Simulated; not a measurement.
# Sr2SnO4 (I4/mmm): relaxations under a series of pressures

Aim: relaxations under a series of pressures, for Sr2SnO4 (I4/mmm), run from a script.

The COD entry's cell or inner coordinates are ideal or old and differ from later refinements, so a difference from it is no clean test against experiment.

Program: an electronic-structure code, driven from Python. Level of theory: DFT LDA, plane waves, PAW. These are calculated values, not measurements.

## Step 1: The structure

Symmetry: I4/mmm, No. 139, tetragonal system. The conventional cell has a = 4.037 Å, b = 4.037 Å, c = 12.530 Å, α = 90.00°, β = 90.00°, γ = 90.00°. Sr (site symmetry 4mm) is surrounded by 9 O at 2.51 to 2.86 Å. Around Sn (site symmetry 4/mmm) lie 6 O at 1.92 to 2.02 Å. Around O (site symmetry 4mm) lie 1 Sn at 1.92 Å and 1 Sr at 2.51 Å. Around O (site symmetry mmm) lie 2 Sn at 2.02 Å and 4 Sr at 2.73 Å.

Input file POSCAR:

```text
Sr2SnO4
1.0
  -2.01850000    2.01850000    6.26500000
   2.01850000   -2.01850000    6.26500000
   2.01850000    2.01850000   -6.26500000
Sr Sn O
2 1 4
Direct
   0.35300000    0.35300000    0.00000000
   0.64700000    0.64700000    0.00000000
   0.00000000    0.00000000    0.00000000
   0.15300000    0.15300000    0.00000000
   0.84700000    0.84700000    0.00000000
   0.00000000    0.50000000    0.50000000
   0.50000000    0.00000000    0.50000000
```

## Step 2: Script

Input file run_compress.py:

```python
# -*- coding: utf-8 -*-
"""Volume and enthalpy of Sr2SnO4 against pressure."""

import warnings

import dft as az
from ase.io import read
import numpy as np
import pandas as pd

def edges_and_angles(cell):
    cell = np.asarray(cell)
    a, b, c = np.linalg.norm(cell, axis=1)
    cosines = cell[1] @ cell[2] / (b * c), cell[0] @ cell[2] / (a * c), cell[0] @ cell[1] / (a * b)
    return (a, b, c, *np.degrees(np.arccos(cosines)))


def main():
    warnings.simplefilter("ignore", az.DeckWarning)

    atoms = read("POSCAR", format="vasp")
    system = az.Crystal.from_ase(atoms)

    model = system.calculation().functional(az.Functional.LDA).occupations("Fixed").kpoints(8, 8, 8)

    # H = F + PV, with 1 GPa A^3 = 1/160.21766 eV
    rows = []
    for pressure in [0, 10, 20, 30, 40]:
        result = model.relax(cell=True, pressure=pressure).run(threads=1)
        cell = result.lattice.cell_ang
        n_atoms = len(result.lattice.sites)
        volume = abs(np.linalg.det(cell)) / n_atoms
        enthalpy = result.report["free_energy_ev"] / n_atoms + pressure * volume / 160.21766
        rows.append((pressure, volume, enthalpy, *edges_and_angles(cell)))
        print(f"{pressure} GPa done: {volume:.4f} A^3/atom")

    table = pd.DataFrame(rows, columns=["P_GPa", "V_A3_atom", "H_eV_atom", "a", "b", "c", "alpha", "beta", "gamma"])
    print(table.round(4).to_string(index=False))
    p, v = np.array([row[0] for row in rows], float), np.array([row[1] for row in rows])
    print("mean bulk modulus between rows (GPa):", np.round(-np.diff(p) / np.diff(np.log(v)), 1))


if __name__ == "__main__":
    main()
```

## Step 3: The calls as engine input

The engine receives this input (first run):

```yaml
crystal:
  lattice:
    - [-2.0185, 2.0185, 6.265]
    - [2.0185, -2.0185, 6.265]
    - [2.0185, 2.0185, -6.265]
  atoms:
    - { symbol: Sr, position: [0.353, 0.353, 0.0] }
    - { symbol: Sr, position: [0.647, 0.647, 0.0] }
    - { symbol: Sn, position: [0.0, 0.0, 0.0] }
    - { symbol: O, position: [0.153, 0.153, 0.0] }
    - { symbol: O, position: [0.847, 0.847, 0.0] }
    - { symbol: O, position: [0.0, 0.5, 0.5] }
    - { symbol: O, position: [0.5, 0.0, 0.5] }
kpoints:
  mp_grid:
    grid: [8, 8, 8]
hamiltonian:
  xc: lda
scf:
  occupations:
    method: fixed
relax:
  cell:
    p_target: 0.0
```

## Step 4: Running it

Launch:

```sh
$ python run_compress.py
```

The program printed:

```text
0 GPa done: 14.2692 A^3/atom
10 GPa done: 13.3837 A^3/atom
20 GPa done: 12.7287 A^3/atom
30 GPa done: 12.2133 A^3/atom
40 GPa done: 11.7852 A^3/atom
 P_GPa  V_A3_atom  H_eV_atom      a      b      c    alpha     beta   gamma
     0    14.2692 -2142.3798 6.8207 6.8207 6.8207 145.7839 145.7839 49.1678
    10    13.3837 -2141.5186 6.6948 6.6948 6.6948 145.9442 145.9442 48.9296
    20    12.7287 -2140.7046 6.5937 6.5937 6.5937 146.0323 146.0323 48.7988
    30    12.2133 -2139.9268 6.5093 6.5093 6.5093 146.0846 146.0846 48.7211
    40    11.7852 -2139.1783 6.4360 6.4360 6.4360 146.1184 146.1184 48.6710
mean bulk modulus between rows (GPa): [156.1 199.3 241.9 280.3]
```

Wall time 14 min (1 thread of Intel Xeon at 2.50GHz (Skylake/Cascade Lake), shared host); peak memory 0.64 GiB.

Lines on the test bed's own set-up are left out of the output.

A comment line of the script is reworded here; the code is as run.

## Step 5: The engine's runs

The 5 runs, in the order started:

```csv
run,pressure asked (GPa),energy from run 1 (meV/atom),final volume (Å³/atom),pressure (GPa),gap on the mesh (eV),SCF cycles in all,CPU time (s)
1,0,0.00,14.27,-0.01,3.12,63,180
2,10,25.88,13.38,9.97,3.74,58,170
3,20,86.26,12.73,20.00,4.27,58,150
4,30,166.12,12.21,29.98,4.47,58,180
5,40,259.19,11.79,39.99,4.49,60,180
```

## Step 6: The relaxation of run 1, step by step

Relaxation path:

| step | E - E(step 1) (eV/cell) | largest force component (eV/Å) | pressure (GPa) | volume (Å³) |
| --- | --- | --- | --- | --- |
| 1 | 0.0000 | 3.3389 | 1.91 | 102.10 |
| 2 | -0.0729 | 2.2098 | 5.72 | 97.03 |
| 3 | -0.4034 | 0.7422 | 1.35 | 99.90 |
| 4 | -0.4421 | 0.5205 | 0.32 | 100.28 |
| 5 | -0.4590 | 0.0884 | -0.53 | 100.33 |
| 6 | -0.4630 | 0.0153 | 0.11 | 99.90 |
| 7 | -0.4627 | 0.0010 | -0.01 | 99.98 |
| 8 | -0.4542 | 0.0016 | -0.14 | 99.98 |
| 9 | -0.4547 | 0.0019 | -0.01 | 99.88 |
| 10 | -0.4543 | 0.0018 | -0.01 | 99.88 |

Step 1 is the start. Steps 8, 10 each repeat the geometry before them on a plane-wave basis chosen anew, so the energy can jump there without any move.

Lengths and angles in the start's conventional setting:

«Before» is this run's own start.

|  | before | after | change |
| --- | --- | --- | --- |
| a (Å) | 4.037 | 4.013 | -0.6 % |
| b (Å) | 4.037 | 4.013 | -0.6 % |
| c (Å) | 12.530 | 12.405 | -1.0 % |
| volume (Å³/atom) | 14.59 | 14.27 | -2.2 % |
| shortest distance (Å) | 1.917 | 2.006 | +4.7 % |
| space group (0.01 Å) | I4/mmm | I4/mmm | same |

The run keeps the 16 symmetry operations of the start, so it could not have lowered the symmetry.

## Step 7: The relaxation of run 5, step by step

The steps of the relaxation:

```
step  E - E(step 1) (eV/cell)  largest force component (eV/Å)  pressure (GPa)  volume (Å³)
   1                   0.0000                          3.3389            1.91       102.10
   2                   0.3211                          1.8720           24.52        88.45
   3                   2.0835                          1.0024           51.53        79.89
   4                   1.1563                          0.6015           37.24        83.27
   5                   1.2712                          0.0159           39.99        82.69
   6                   1.2708                          0.0020           40.00        82.69
   7                   1.3119                          0.0028           39.28        82.69
   8                   1.3663                          0.0243           40.12        82.47
   9                   1.3590                          0.0007           40.00        82.50
  10                   1.3600                          0.0005           39.99        82.50
```

Step 1 is the start. Steps 7, 10 each repeat the geometry before them on a plane-wave basis chosen anew, so the energy can jump there without any move.

Lengths and angles in the start's conventional setting:

«Before» is this run's own start.

|  | before | after | change |
| --- | --- | --- | --- |
| a (Å) | 4.037 | 3.751 | -7.1 % |
| b (Å) | 4.037 | 3.751 | -7.1 % |
| c (Å) | 12.530 | 11.728 | -6.4 % |
| volume (Å³/atom) | 14.59 | 11.79 | -19.2 % |
| shortest distance (Å) | 1.917 | 1.875 | -2.2 % |
| space group (0.01 Å) | I4/mmm | I4/mmm | same |

The run keeps the 16 symmetry operations of the start, so it could not have lowered the symmetry.

Under a set pressure the enthalpy E + pV is minimised, so E itself may rise.

## Step 8: Outcome

```
                                   quantity               value
bulk modulus between neighbouring pressures  156.1 to 280.3 GPa
                              runs compared                   5
                            range of energy     259.19 meV/atom
```

What this shows: The crystal stiffens as it is compressed. The volume falls from 14.27 Å³ an atom at 0 GPa to 11.79 at 40 GPa, by 17.4 %. Between 0 and 10 GPa, -V dP/dV is about 156 GPa, a mean over that step. In run 1, over 7 moves the cell shrank by 2.2 % in volume, and the space group stayed I4/mmm. In run 5, the volume shrank by 19.2 % over 7 moves under the 40 GPa asked, and the space group stayed I4/mmm. Notes:
- At a fixed pressure a relaxation lowers the enthalpy F + PV, while F alone can rise.
- Edges and angles that the script prints are those of the cell as typed, here a primitive one.
- Of the deposited cell: the entry's cell lengths or inner coordinates differ somewhat from later room-temperature determinations.
- Symmetry holds the cell in this phase, so another phase that may be stable under pressure is not reached.
